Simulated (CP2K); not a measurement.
Runs of CP2K 2026.2 on TiSe2. It takes space group P-3m1 (No. 164, trigonal). The conventional cell has a = 3.536 Å, b = 3.536 Å, c = 6.004 Å, α = 90.00°, β = 90.00°, γ = 120.00°. Around Se (site symmetry 3m) lie 3 Ti at 2.55 Å. Around Ti (site symmetry -3m) lie 6 Se at 2.55 Å. 

| level | potentials or basis | smearing | EPS_DEFAULT | NGRIDS | points a segment of the path (NPOINTS) | bands added on the path | CUTOFF of the grids | gap on the mesh (eV) | pressure (GPa) | largest force (eV/Å) |
| --- | --- | --- | --- | --- | --- | --- | --- | --- | --- | --- |
| r2SCAN | POTENTIAL_UZH Se GTH-SCAN-q6, Ti GTH-SCAN-q12; TZVP-MOLOPT-SCAN-GTH basis | fermi-dirac 0.0259 eV | 1.0E-10 | 5 | 6 | 2 | 675 Ry | none | 0.9 | 0.15 |
| PBE | POTENTIAL_UZH Se GTH-PBE-q6, Ti GTH-PBE-q12; TZVP-MOLOPT-PBE-GTH basis | fermi-dirac 0.0259 eV | 1.0E-9 | 4 | 6 | 4 | 450 Ry | none | 2.2 | 0.14 |
| PBEsol | POTENTIAL_UZH Se GTH-PBE-q6, Ti GTH-PBE-q12; TZVP-MOLOPT-PBE-GTH basis | fermi-dirac 0.05 eV | 1.0E-9 | 5 | 10 | 4 | 450 Ry | none | -0.9 | (a) |
| PBE | POTENTIAL_UZH Se GTH-PBE-q6, Ti GTH-PBE-q12; TZVP-MOLOPT-PBE-GTH basis | fermi-dirac 0.05 eV | 1.0E-10 | 5 | 8 | 2 | 450 Ry | none | 2.2 | 0.14 |
| LDA | GTH_POTENTIALS Se GTH-PADE-q6, Ti GTH-PADE-q12; TZVP-MOLOPT-PBE-GTH basis | fermi-dirac 0.05 eV | 1.0E-9 | 4 | 8 | 6 | 450 Ry | none | (b) | 0.24 |

Alike in all rows: task band structure; no spin polarisation; cell as given; k mesh 9 × 9 × 5.

**Question.** Fill in the values left out.

**Answer.** (a) 0.08; (b) -4.1.

Caveats: the basis of atomic orbitals isn't converged, which shifts pressures, moduli and gaps; this functional lacks dispersion, which binds the layers, so the pressure and a relaxed spacing across them are unreliable (some runs); the potentials were made for another functional, which shifts forces and pressure (some runs).

A k mesh can miss the band edges, and the runs leave out spin-orbit coupling on Se.

A gap of «none» marks a metal or a gap under the smearing width.

Wall time of the runs with 3 atoms in the input: LDA band structure, 25 s; PBEsol band structure, 26 s; PBE band structure (2 runs), 26 to 30 s each; r2SCAN band structure, 68 s. They ran on 2 threads of Arm Neoverse V2. Launch command: `OMP_NUM_THREADS=2 cp2k.psmp -i tise2_bands.inp -o tise2_bands.out`. Each time covers all that its run computed. The hosts were shared, so the times are rough.
